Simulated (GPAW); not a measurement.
Crystal: CaHI.

```
I Ca H
1.0
     4.07100    0.00000    0.00000
     0.00000    4.07100    0.00000
     0.00000    0.00000    8.94100
I Ca H
2 2 2
Direct
  0.50000 0.00000 0.32500
  0.00000 0.50000 0.67500
  0.50000 0.00000 0.84000
  0.00000 0.50000 0.16000
  0.50000 0.50000 0.00000
  0.00000 0.00000 0.00000
```

```yaml
Program: GPAW 26.7.0
Task: single point
Functional: PBE
Potentials_or_basis: GPAW PAW data sets (gpaw-data 1.2.1)
Cutoff: 600 eV
Basis: pw
k_mesh: 7 × 7 × 3
Occupations: fermi-dirac, width 0.05 eV
Spin: no spin polarisation
```

On this cell: pressure -1.0 GPa; largest force 0.917 eV/Å; band gap on the k mesh 3.36 eV, indirect (least direct gap 3.39 eV).

The same run follows on a disturbed copy (atoms moved at random, drawn with an rms of 0.05 Å):

```
CELL_PARAMETERS angstrom
4.07100 0.00000 0.00000
0.00000 4.07100 0.00000
0.00000 0.00000 8.94100
ATOMIC_POSITIONS crystal
I 0.49922 0.98979 0.33105
I 0.00184 0.50717 0.67569
Ca 0.50873 0.99498 0.83981
Ca 0.99470 0.50558 0.16236
H 0.49620 0.50482 0.99740
H 0.00497 0.98725 0.00002
```

Problem. What changes?

Solution. The energy moves by +5.8 meV/atom; pressure -1.0 GPa; largest force 0.941 eV/Å; band gap on the k mesh 3.32 eV, indirect (least direct gap 3.34 eV).

Forces in eV/Å, atoms in the order of the input:
```
I   -0.020  0.112 -0.053
I    0.036 -0.106 -0.060
Ca  -0.087  0.080  0.916
Ca   0.060 -0.119 -0.932
H    0.053 -0.063  0.086
H   -0.043  0.096  0.043
```

Stress tensor (GPa, compression positive):
```
-0.82 -0.03  0.04
-0.03 -0.87  0.23
 0.04  0.23 -1.46
```

Caveats: spin-orbit coupling is left out, which moves the levels of the heavy elements; an odd mesh through Γ misses points on the zone boundary, where band edges often lie.

Run times: of two timed runs behind this (PBE single point; inputs of 6 atoms), the shorter took 66 s of wall time and the longer 4.2 min, on one thread of Arm Neoverse V1. The hosts were shared, so the times are rough.
